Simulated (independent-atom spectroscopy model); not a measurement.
k-ratios are calculated against notional pure-element standards by Monte Carlo with 8000 tracks; absorption is included, secondary fluorescence is not, and H to Be give no line.

Q: At 15 keV and take-off angle 40° a compound of density 7.216 g/cm³ gives the k-ratios Y Lα 0.271, Ag Lα 0.349, Ge Lα 0.188. It holds only these elements. What is its simplest formula?

A: The composition follows by iterating the matrix correction: YAgGe, with mass fractions Y 33.0 %, Ag 40.0 %, Ge 26.9 %. The matrix corrections, mass fraction over k-ratio, are Y 1.22, Ag 1.15, Ge 1.43; the escaping fractions of the generated X-rays are Y 0.66, Ag 0.79, Ge 0.49.

Run: 0.78 s of CPU time on 1 thread of Intel(R) Xeon(R) Processor @ 2.60GHz (shared host), peak memory 0.87 GiB. The time includes the standards where they had not yet been cached.
